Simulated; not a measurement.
# AlP: a jump of H

Aim: the barrier when interstitial H hops to an equivalent place in AlP, in a supercell of 32 host sites with charge -1. The ends are relaxed and joined by a climbing-image nudged elastic band.

Method: DFT PBEsol, scalar-relativistic, plane waves, PAW.

### 1 The structure to begin with

Symmetry: P6_3mc, No. 186, hexagonal system. Conventional cell: a = 3.863 Å, b = 3.863 Å, c = 6.341 Å, α = 90.00°, β = 90.00°, γ = 120.00°. Al (site symmetry 3m) is surrounded by 4 P at 2.37 to 2.38 Å. Around P (site symmetry 3m) lie 4 Al at 2.37 to 2.38 Å.

Coordinates:

```xyz
4
Lattice="3.8635 0.0000 0.0000 -1.9317 3.3459 0.0000 0.0000 0.0000 6.3414" Properties=species:S:1:pos:R:3 pbc="T T T"
Al    0.0000    2.2306    0.0004
Al    1.9317    1.1153    3.1712
P     0.0000    2.2306    2.3776
P     1.9317    1.1153    5.5483
```

The structure comes from the Materials Project (structure only).

### 2 Quick check of gap, pressure and forces

input.yaml

```yaml
crystal:
  lattice:
    - [3.8634827889, 0.0, 0.0]
    - [-1.9317413945, 3.3458742423, 0.0]
    - [0.0, 0.0, 6.34144315]
  atoms:
    - { symbol: Al, position: [0.33333333, 0.66666667, 6.9e-05] }
    - { symbol: Al, position: [0.66666667, 0.33333333, 0.500069] }
    - { symbol: P, position: [0.33333333, 0.66666667, 0.374931] }
    - { symbol: P, position: [0.66666667, 0.33333333, 0.874931] }
basis:
  ecutwfc: 420
kpoints:
  mp_grid: { grid: [6, 6, 4] }
hamiltonian:
  xc: pbesol
scf:
  occupations: { method: gaussian, width: 0.1 }
output:
  forces: true
  stress: true
  eigenvalues: true
```

Command:

```sh
$ dft run input.yaml --threads 4 --pin off --max-ram 10240MiB --backend cpu --events-out ev --progress --plain --runs-dir out
```

The log of the run (excerpt; [...] marks lines left out):

```text
[...]
SCF converged after 6 iterations
Free energy (F): -2531.449229 eV
[...]
E sigma→0 (E₀):  -2531.449229 eV
Fermi energy:    5.938182 eV
[...]
--- Forces (eV/Å), atoms counted from 1 ---
  atom   1  Al     0.00000000     0.00000000    -0.00239087
  atom   2  Al    -0.00000000    -0.00000000    -0.00239087
  atom   3  P      0.00000000     0.00000000     0.00239692
  atom   4  P     -0.00000000    -0.00000000     0.00239692
[...]
--- Stress (GPa, compression-positive) ---
       -0.084396      -0.000000      -0.000000
       -0.000000      -0.084396       0.000000
       -0.000000      -0.000000      -0.167347
  P = ⅓ Tr σ = -0.1120 GPa (-1.120 kbar)
--- Band table (eV; the first three rows and the last of 21) ---
  k-point 0: bands = ["-6.5676", "-4.8854", "-0.6333", "4.0943", "4.0943", "4.9130", "5.0275", "5.0275", "7.3470", "8.1865", "9.2033", "9.2033"]
[...]
```

It took 0.31 s on 4 threads of AMD EPYC 9R45 (Zen 5), shared host; peak memory 0.39 GiB.

From the probe: pressure -0.1 GPa, largest force 0.00 eV/Å, gap on this mesh 1.82 eV. The gap decides the next run's mesh: 12×12×4 points and a smearing of 0.02 eV.

### 3 Full relaxation

Edit input.yaml of step 2 so:

```diff
@@ -13,3 +13,3 @@
 kpoints:
-  mp_grid: { grid: [6, 6, 4] }
+  mp_grid: { grid: [12, 12, 4] }
 hamiltonian:
@@ -17,3 +17,3 @@
 scf:
-  occupations: { method: gaussian, width: 0.1 }
+  occupations: { method: gaussian, width: 0.02 }
 output:
@@ -22 +22,10 @@
   eigenvalues: true
+  write_density: true
+  write_potential: true
+  elf: true
+  volumetric_format: npy
+relax:
+  adjacent_minimum: "off"
+  f_tol: 0.005
+  max_steps: 80
+  cell: { stress_tol: 0.05 }
```

Command:

```sh
$ dft run input.yaml --threads 4 --pin off --max-ram 10240MiB --backend cpu --events-out ev --progress --plain --runs-dir out
```

The log of the run:

```text
Warning: RAYON_NUM_THREADS=4 ignored (pool sized by the plan → 4); use --threads N
Engine: dft, x86_64-unknown-linux-gnu
Pseudopotentials: kind: paw
Pseudopotential: Al, paw, valence charge 3, recommended cutoff 420 eV (normal), Al.paw
Pseudopotential: P, paw, valence charge 5, recommended cutoff 420 eV (normal), P.paw
Functional definition: PBEsol
  exchange = pbesol_x
  correlation = pbesol_c
Crystal: 4 atoms, lattice volume = 81.974 Å³
Basis set: ecut = 420 eV, 1617 PW (Γ), exchange–correlation on 54×54×90 points (8 copies of the dense FFT grid, shifted against one another)
Bands: 12, of which v1, the nominal top of the filled ones, is band 8 counted from 1 (7 counted from 0)
Symmetry: 12 space group operations
Space group: P63mc (ITA 186), of the structure as read, at distance tolerance 4.3e-5 Å
k-points: 57 of 576 (time reversal used)
Non-local potential: Al, projectors of the file, l = 0: 2, l = 1: 2, l = 2: 1
Non-local potential: P, projectors of the file, l = 0: 2, l = 1: 2, l = 2: 2
PAW form: soft (Blöchl's): semilocal exchange-correlation on the pseudo side does not see the compensation charge
PAW frozen core: Al, regenerated for the run's functional, and the local potential with it (the file was generated under x = pbe(κ = 0.804, μ = 0.2195149727645171), c = pbe(β = 0.06672455060314922))
PAW frozen core: P, regenerated for the run's functional, and the local potential with it (the file was generated under x = pbe(κ = 0.804, μ = 0.2195149727645171), c = pbe(β = 0.06672455060314922))
PAW one-centre angular grid: Al, 110 points (default); XC on 64 Gauss nodes
PAW one-centre angular grid: P, 110 points (default); XC on 64 Gauss nodes
Initial density: superposition of atomic densities (neutral atoms: chi_scale 0, normalization atom), corrected by the library's trained network
Initial wavefunctions: pseudopotential atomic-orbital guess
Functional: x = pbesol(κ = 0.804, μ = 0.12345679012345678), c = pbesol(β = 0.046)
SCF iter   1: F=—  HF=-2531.464179 eV  |F-HF|=—  |Δ(HF+E_count)|=         —  Δρ=3.43e-3  dr2=1.72e-2  ethr=1.77e-3  ⟨swp⟩=7.6  Hψ=5613  notcnv=0
preconditioner: auto → none  [insulator: Δε(μ)=1.774 eV  Ē_g=8.367 eV  σ=0.020 eV  W_gap=1.00  n_scr=10 (ndim 8)  ℏωp=16.4 eV  f_vac=0.000  D(μ)=0.00/eV (n_scr^D=0)  ε∞_Penn≈4.8]
SCF iter   2: F=—  HF=-2531.459269 eV  |F-HF|=—  |Δ(HF+E_count)|=   4.91e-3  Δρ=1.00e-3  dr2=8.14e-4  ethr=1.08e-4  ⟨swp⟩=3.0  Hψ=1849  notcnv=0
SCF iter   3: F=—  HF=-2531.459256 eV  |F-HF|=—  |Δ(HF+E_count)|=   1.28e-5  Δρ=3.95e-4  dr2=1.19e-4  ethr=5.08e-6  ⟨swp⟩=2.2  Hψ=1055  notcnv=0
SCF iter   4: F=—  HF=-2531.459283 eV  |F-HF|=—  |Δ(HF+E_count)|=   2.66e-5  Δρ=5.72e-5  dr2=1.62e-6  ethr=7.47e-7  ⟨swp⟩=2.0  Hψ=1133  notcnv=0
SCF iter   5: F=—  HF=-2531.459256 eV  |F-HF|=—  |Δ(HF+E_count)|=   2.65e-5  Δρ=4.65e-6  dr2=2.96e-8  ethr=1.01e-8  ⟨swp⟩=2.7  Hψ=1165  notcnv=0
SCF iter   6: F=-2531.459256 eV  HF=-2531.459256 eV  |F-HF|=1.35e-10  |Δ(HF+E_count)|=   9.69e-9  Δρ=6.90e-7  dr2=4.06e-10  ethr=1.85e-10  ⟨swp⟩=7.5  Hψ=5062  notcnv=0
SCF 1 converged in 6 iterations: F = -2531.459256 eV  dr2 = 4.06e-10
relax step   1: F+E_penalty+E_count = -2531.45925632 eV  Δ(F+E_penalty+E_count) = +0.000e0 eV  max|allowed force component| = 1.744e-4 eV/Å  Δτ_max = 0.0000 Å  P = -0.137 GPa  Ω = 81.974 Å³  (6 SCF iters, dr2 threshold 1.00e-7 eV, accepted)
[... 9 lines left out ...]
relax step   2: F+E_penalty+E_count = -2531.45932951 eV  Δ(F+E_penalty+E_count) = -7.319e-5 eV  max|allowed force component| = 4.207e-4 eV/Å  Δτ_max = 0.0001 Å  P = -0.031 GPa  Ω = 81.875 Å³  energy of the carried Pulay correction = +2.058e-5 eV  (3 SCF iters, dr2 threshold 5.13e-8 eV, accepted)
[... 8 lines left out ...]
relax step   3: F+E_penalty+E_count = -2531.45931266 eV  Δ(F+E_penalty+E_count) = +1.685e-5 eV  max|allowed force component| = 4.205e-4 eV/Å  Δτ_max = 0.0000 Å  P = -0.032 GPa  Ω = 81.875 Å³  stress off target by 3.19e-2 GPa  SCF on the basis re-selected at this cell (its energy is not comparable with the rows above)  (4 SCF iters)
basis re-selected at this cell: Δ(F+E_penalty+E_count) = +1.685e-5 eV, ΔP = -0.000 GPa vs the last step (what re-selecting the basis moved, of the pressure what is left beyond the Pulay correction that the steps carried, after the strain that the cell walked since its last selection, with what the two solves' SCF thresholds leave and, on support functions, any second-order correction that the steps lacked; it is no measure of the basis error at this ecutwfc). This SCF's stress stands 3.19e-2 GPa from its target on what of the cell is left free (relax.cell.stress_tol is 5.00e-2 GPa) and its largest allowed force component is 4.20e-4 eV/Å (relax.f_tol is 5.00e-3 eV/Å): within both
SCF converged after 4 iterations
Free energy (F): -2531.459313 eV
Harris-Foulkes:  -2531.459313 eV  (|F-HF|=4.09e-12)
Internal energy: -2531.459313 eV  (E = F + TS)
E sigma→0 (E₀):  -2531.459313 eV
Fermi energy:    5.949074 eV
--- Per-component energies (eV) ---
  E_band       = 7.768638
  E_kinetic    = 187.024728
  E_local      = -166.185811  (includes V_loc(G=0)·N_el)
  E_nonlocal   = 89.692496
  E_hartree    = 49.991323
  E_xc         = -200.980222
  E_vxc        = -179.899917  (∫ρ·V_xc dr)
  E_paw        = -2018.118249  (= ΣΔE_a)
  E_vpaw       = -22.845501  (= ΣTr[D̂ρ^β])
  E_aug_tail   = 0.000001  (compensation charges beyond the density's cutoff)
  E_ewald      = -473.014051
  E_core_change = 0.130470  (= ΣΔE_core)
  E_smearing   = -0.000000  (= −TS)
  E_closure    = 0.000000  (closes the sum)
  Σ components = -2531.459313   (vs F -2531.459313, Δ=0.00e0)
--- Forces (eV/Å), atoms counted from 1 ---
  atom   1  Al    -0.00000000     0.00000000    -0.00042143
  atom   2  Al    -0.00000000     0.00000000    -0.00042143
  atom   3  P      0.00000000     0.00000000     0.00041957
  atom   4  P     -0.00000000     0.00000000     0.00041957
  max |Σ_I F_I| component: 3.73e-6 eV/Å
--- Stress (GPa, compression-positive) ---
       -0.031898       0.000000       0.000000
        0.000000      -0.031898       0.000000
        0.000000       0.000000      -0.030710
  P = ⅓ Tr σ = -0.0315 GPa (-0.315 kbar)
--- Band table (eV; the first three rows and the last of 57) ---
  k-point 0: bands = ["-6.5656", "-4.8816", "-0.6294", "4.1031", "4.1031", "4.9204", "5.0365", "5.0365", "7.3635", "8.2050", "9.2161", "9.2161"]
  k-point 1: bands = ["-6.3930", "-5.2531", "0.0822", "3.6745", "4.2186", "4.2186", "4.8737", "4.8737", "7.5794", "8.8680", "9.3217", "9.3217"]
  k-point 2: bands = ["-5.9071", "-5.9071", "1.7213", "1.7213", "4.5231", "4.5231", "4.5231", "4.5231", "8.1857", "8.1857", "9.7243", "9.7243"]
  k-point 56: bands = ["-4.3497", "-4.3497", "-0.2473", "-0.2473", "1.5362", "1.5362", "3.7953", "3.7953", "8.0495", "8.0495", "9.6331", "9.6331"]
--- Relaxed structure (2 steps of the walk, 2 accepted, 1 SCFs on fresh bases) ---
  F+E_penalty+E_count = -2531.45931266 eV   max|allowed force component| = 4.205e-4 eV/Å   (the final SCF, on the basis selected at the relaxed cell)
  cell:  # Å, volume = 81.8745 Å³
    - [3.861687288360963, 2.8854131428564756e-11, 3.568502432849436e-36]
    - [-1.9308436442054697, 3.34431929317761, -4.874664976785085e-36]
    - [5.8572683107685304e-36, 5.8572683107685304e-36, 6.339630351160834]
  atoms:
    - { symbol: Al, position: [0.3333333333333333, 0.6666666666666666, 8.688082609982792e-5] }
    - { symbol: Al, position: [0.6666666666666666, 0.33333333333333337, 0.5000868808261] }
    - { symbol: P, position: [0.3333333333333333, 0.6666666666666666, 0.3749131191739002] }
    - { symbol: P, position: [0.6666666666666666, 0.33333333333333337, 0.8749131191739002] }
```

Wall time 1.9 s (4 threads of AMD EPYC 9R45 (Zen 5), shared host); peak memory 0.5 GiB.

Relaxation path:

```
step  E - E(step 1) (eV/cell)  largest force component (eV/Å)  pressure (GPa)  volume (Å³)
   1                   0.0000                          0.0002           -0.14        81.97
   2                  -0.0001                          0.0004           -0.03        81.87
   3                  -0.0001                          0.0004           -0.03        81.87
```

Step 1 is the start. Step 3 repeats the geometry before it on a plane-wave basis chosen anew for that cell, so its energy need not be comparable with the rows above.

|  | before | after | change |
| --- | --- | --- | --- |
| a (Å) | 3.863 | 3.862 | 0.0 % |
| b (Å) | 3.863 | 3.862 | 0.0 % |
| c (Å) | 6.341 | 6.340 | 0.0 % |
| volume (Å³/atom) | 20.49 | 20.47 | -0.1 % |
| shortest distance (Å) | 2.368 | 2.367 | 0.0 % |
| space group (0.01 Å) | P6_3mc | P6_3mc | same |

The run keeps the 12 symmetry operations of the start, so it could not have lowered the symmetry.

Density in a lattice plane of the grid's cell (edges 3.86 and 6.34 Å, at 0.333 of the third edge), which holds Al and P.

Ten even steps from '0' (0.04 e/Å³) to '9' (0.78 e/Å³):
```
32112368866875
31112479512796
21011368512685
10001247877863
10000135899742
00000013566431
00000012344321
00000011222211
11111111000011
22222221000012
33333332000123
33333332101123
23333221111112
12222111000011
11111000000000
00000000000000
00000000000000
00000000111100
11001122333221
21111245677653
```
Columns run along the first of these edges and rows up along the second, over one cell in 14 and 20 even steps from the bottom left corner. Atoms in the plane (fractional): Al at (0.67, 0.50), P at (0.67, 0.87).

ELF in the same plane.

Values, 12 rows by 8 columns:
```
0.80 0.39 0.53 0.85 0.80 0.07 0.20 0.86
0.66 0.25 0.35 0.74 0.69 0.09 0.17 0.77
0.40 0.08 0.13 0.55 0.82 0.91 0.89 0.76
0.18 0.05 0.07 0.31 0.77 0.92 0.90 0.63
0.30 0.25 0.26 0.32 0.29 0.24 0.24 0.31
0.72 0.65 0.67 0.71 0.24 0.13 0.04 0.48
0.80 0.73 0.75 0.80 0.58 0.05 0.10 0.72
0.67 0.65 0.66 0.64 0.47 0.23 0.28 0.54
0.40 0.53 0.51 0.33 0.14 0.08 0.08 0.19
0.18 0.33 0.30 0.14 0.07 0.06 0.06 0.08
0.30 0.21 0.23 0.34 0.45 0.47 0.46 0.42
0.72 0.34 0.45 0.79 0.82 0.72 0.75 0.83
```
Columns run along the first of these edges and rows up along the second, over one cell in 8 and 12 even steps from the bottom left corner. Atoms in the plane (fractional): Al at (0.67, 0.50), P at (0.67, 0.87).

Both are smooth fields of the valence electrons: close to the nuclei they are not physical.

Maxima of ELF outside the ion cores: 0.94 on the Al–P line, 1.2 Å from Al.

### 4 Changed: xc rpbe, occupations.method fermi_dirac, occupations.width 0.3, accuracy low

input.yaml

```yaml
crystal:
  lattice:
    - [3.8616872884, 0.0, 0.0]
    - [-1.9308436442, 3.3443192932, 0.0]
    - [0.0, 0.0, 6.3396303512]
  atoms:
    - { symbol: Al, position: [0.3333333333, 0.6666666667, 8.68808e-05] }
    - { symbol: Al, position: [0.6666666667, 0.3333333333, 0.5000868808] }
    - { symbol: P, position: [0.3333333333, 0.6666666667, 0.3749131192] }
    - { symbol: P, position: [0.6666666667, 0.3333333333, 0.8749131192] }
basis:
  ecutwfc: 420
kpoints:
  mp_grid: { grid: [12, 12, 4] }
hamiltonian:
  xc: rpbe
scf:
  occupations: { method: fermi_dirac, width: 0.3 }
output:
  forces: true
  eigenvalues: true
  stress: true
accuracy: low
```

Command:

```sh
$ dft run input.yaml --threads 4 --pin off --max-ram 10240MiB --backend cpu --events-out ev --progress --plain --runs-dir out
```

The log of the run (excerpt; [...] marks lines left out):

```text
Warning: RAYON_NUM_THREADS=4 ignored (pool sized by the plan → 4); use --threads N
band count auto-derived: 13 (N_el = 16.0; filled up to band 8; 12 by the electrons, moments and atoms)
[...]
[... 3 set-up lines as earlier in the session ...]
Functional definition: RPBE
[...]
Crystal: 4 atoms, lattice volume = 81.875 Å³
[...]
  atom   3  P      0.00000000     0.00000000    -0.00223047
  atom   4  P      0.00000000    -0.00000000    -0.00223047
[...]
--- Stress (GPa, compression-positive) ---
        3.421917       0.000000       0.000000
        0.000000       3.421917       0.000000
       -0.000000       0.000000       3.345029
  P = ⅓ Tr σ = 3.3963 GPa (33.963 kbar)
--- Band table (eV; the first three rows and the last of 57) ---
  k-point 0: bands = ["-6.3909", "-4.7315", "-0.4078", "4.2431", "4.2431", "5.0539", "5.1672", "5.1672", "7.6817", "8.5852", "9.4566", "9.4566", "9.9485"]
[...]
```

It took 0.73 s on 4 threads of AMD EPYC 9R45 (Zen 5), shared host; peak memory 0.47 GiB.

| run | ending | energy change | pressure (GPa) | gap (eV) | force (eV/Å) | cycles | time |
| --- | --- | --- | --- | --- | --- | --- | --- |
| step 3 | converged | - | 0.0 | 1.83 | 0.00 | - | 1.9 s |
| variant | converged | not comparable | 3.4 | 2.03 | 0.00 | 6 | 0.73 s |

Total energies don't compare across a change of functional; the pressure goes from 0.0 to 3.4 GPa and the gap on the mesh goes from 1.83 to 2.03 eV. The smearing and accuracy level changed too.

### 5 The defect cell, relaxed

The supercell's rows are 2 2 0; 0 -2 0; 0 0 -2 in vectors of the relaxed cell. Atom 33 is the H that will move.

input.yaml

```yaml
crystal:
  lattice:
    - [3.8616872883, 6.6886385864, 0.0]
    - [3.8616872884, -6.6886385864, 0.0]
    - [0.0, 0.0, -12.6792607023]
  atoms:
    - { symbol: Al, position: [0.1666666667, 0.3333333333, 0.4999565596] }
    - { symbol: Al, position: [0.1666666667, 0.3333333333, 0.9999565596] }
    - { symbol: Al, position: [0.1666666667, 0.8333333333, 0.4999565596] }
    - { symbol: Al, position: [0.1666666667, 0.8333333333, 0.9999565596] }
    - { symbol: Al, position: [0.6666666667, 0.3333333333, 0.4999565596] }
    - { symbol: Al, position: [0.6666666667, 0.3333333333, 0.9999565596] }
    - { symbol: Al, position: [0.6666666667, 0.8333333333, 0.4999565596] }
    - { symbol: Al, position: [0.6666666667, 0.8333333333, 0.9999565596] }
    - { symbol: Al, position: [0.3333333333, 0.6666666667, 0.2499565596] }
    - { symbol: Al, position: [0.3333333333, 0.6666666667, 0.7499565596] }
    - { symbol: Al, position: [0.3333333333, 0.1666666667, 0.2499565596] }
    - { symbol: Al, position: [0.3333333333, 0.1666666667, 0.7499565596] }
    - { symbol: Al, position: [0.8333333333, 0.6666666667, 0.2499565596] }
    - { symbol: Al, position: [0.8333333333, 0.6666666667, 0.7499565596] }
    - { symbol: Al, position: [0.8333333333, 0.1666666667, 0.2499565596] }
    - { symbol: Al, position: [0.8333333333, 0.1666666667, 0.7499565596] }
    - { symbol: P, position: [0.1666666667, 0.3333333333, 0.3125434404] }
    - { symbol: P, position: [0.1666666667, 0.3333333333, 0.8125434404] }
    - { symbol: P, position: [0.1666666667, 0.8333333333, 0.3125434404] }
    - { symbol: P, position: [0.1666666667, 0.8333333333, 0.8125434404] }
    - { symbol: P, position: [0.6666666667, 0.3333333333, 0.3125434404] }
    - { symbol: P, position: [0.6666666667, 0.3333333333, 0.8125434404] }
    - { symbol: P, position: [0.6666666667, 0.8333333333, 0.3125434404] }
    - { symbol: P, position: [0.6666666667, 0.8333333333, 0.8125434404] }
    - { symbol: P, position: [0.3333333333, 0.6666666667, 0.0625434404] }
    - { symbol: P, position: [0.3333333333, 0.6666666667, 0.5625434404] }
    - { symbol: P, position: [0.3333333333, 0.1666666667, 0.0625434404] }
    - { symbol: P, position: [0.3333333333, 0.1666666667, 0.5625434404] }
    - { symbol: P, position: [0.8333333333, 0.6666666667, 0.0625434404] }
    - { symbol: P, position: [0.8333333333, 0.6666666667, 0.5625434404] }
    - { symbol: P, position: [0.8333333333, 0.1666666667, 0.0625434404] }
    - { symbol: P, position: [0.8333333333, 0.1666666667, 0.5625434404] }
    - { symbol: H, position: [0.0034202392, -0.0133116675, 0.7850987556] }
total_charge: -1
basis:
  ecutwfc: 420
  xc_grid: 2
kpoints:
  mp_grid: { grid: [2, 2, 2], shift: [0.0, 0.0, 0.0] }
hamiltonian:
  xc: pbesol
scf:
  occupations: { method: gaussian, width: 0.02 }
output:
  forces: true
  stress: false
  eigenvalues: true
  write_density: true
  write_potential: true
  elf: true
  volumetric_format: npy
relax:
  adjacent_minimum: "off"
  f_tol: 0.02
  max_steps: 60
```

Command:

```sh
$ dft run input.yaml --threads 4 --pin off --max-ram 10240MiB --backend cpu --events-out ev --progress --plain --runs-dir out
```

The log of the run (excerpt; [...] marks lines left out):

```text
Warning: RAYON_NUM_THREADS=4 ignored (pool sized by the plan → 4); use --threads N
[...]
[... 3 set-up lines as earlier in the session ...]
Pseudopotential: H, paw, valence charge 1, recommended cutoff 420 eV (normal), H.paw
[... 1 set-up line as earlier in the session ...]
[...]
Crystal: 33 atoms, lattice volume = 654.996 Å³
[...]
relax step   7: F+E_penalty+E_count = -20259.30554490 eV  Δ(F+E_penalty+E_count) = -6.521e-2 eV  max|allowed force component| = 2.318e-1 eV/Å  Δτ_max = 0.1835 Å  (5 SCF iters, dr2 threshold 9.73e-6 eV, accepted)
[...]
relax step   8: F+E_penalty+E_count = -20259.32939417 eV  Δ(F+E_penalty+E_count) = -2.385e-2 eV  max|allowed force component| = 1.460e-1 eV/Å  Δτ_max = 0.1222 Å  (5 SCF iters, dr2 threshold 9.62e-6 eV, accepted)
[...]
SCF iter   2: F=—  HF=-20259.331331 eV  |F-HF|=—  |Δ(HF+E_count)|=   2.19e-3  Δρ=9.27e-4  dr2=4.24e-3  ethr=1.07e-5  ⟨swp⟩=2.0  Hψ=1158  notcnv=0  defer=218
```

(Part 1 of 3 ends here.)
